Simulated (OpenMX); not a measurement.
Here is an OpenMX 3.8.5 calculation.

The input ScF3.dat:

```
System.CurrrentDirectory             ./
System.Name                          ScF3
DATA.PATH                            ./DFT_DATA13
level.of.stdout                      1
level.of.fileout                     0
Species.Number                       2
<Definition.of.Atomic.Species
  Sc  Sc7.0-s3p2d2           Sc_PBE13
  F   F6.0-s2p2d1            F_PBE13
Definition.of.Atomic.Species>

Atoms.Number                         4
Atoms.SpeciesAndCoordinates.Unit     FRAC
<Atoms.SpeciesAndCoordinates
    1  Sc    0.0000000000    0.0000000000    0.0000000000   5.500  5.500
    2  F     0.0000000000    0.0000000000    0.5000000000   3.500  3.500
    3  F     0.0000000000    0.5000000000    0.0000000000   3.500  3.500
    4  F     0.5000000000    0.0000000000    0.0000000000   3.500  3.500
Atoms.SpeciesAndCoordinates>

Atoms.UnitVectors.Unit               Ang
<Atoms.UnitVectors
     4.0124500000    0.0000000000    0.0000000000
     0.0000000000    4.0124500000    0.0000000000
     0.0000000000    0.0000000000    4.0124500000
Atoms.UnitVectors>

scf.XcType                           GGA-PBE
scf.SpinPolarization                 off
scf.ElectronicTemperature            580.226
scf.energycutoff                     400.0
scf.maxIter                          100
scf.EigenvalueSolver                 band
scf.Kgrid                            7 7 7
scf.Mixing.Type                      rmm-diisk
scf.Init.Mixing.Weight               0.05
scf.Min.Mixing.Weight                0.001
scf.Max.Mixing.Weight                0.3
scf.Mixing.History                   25
scf.Mixing.StartPulay                8
scf.criterion                        1.0e-8
scf.stress.tensor                    on
MD.Type                              nomd
```

Potentials or basis: OpenMX 2013 PBE set, Sc7.0-s3p2d2, F6.0-s2p2d1, grid cutoff 400 Ry.

Launch:

```sh
$ openmx ScF3.dat -nt 1 > ScF3.std
```

(1) What does it give for the Mulliken charges?

(2) What does it give for the band gap on the k mesh?

(3) Predict the pressure.

## Answers

(1) Sc +1.64; F -0.55 e.

(2) 6.15 eV, indirect (least direct gap 6.52 eV).

(3) 5.2 GPa.

Caveat: an odd mesh through Γ misses points on the zone boundary, where band edges often lie; the basis of atomic orbitals isn't converged, which shifts pressures, moduli and gaps.

A run of the PBE single point behind this (4 atoms in its input) needed 75 s on one thread of Arm Neoverse V2. The host was shared with other jobs.
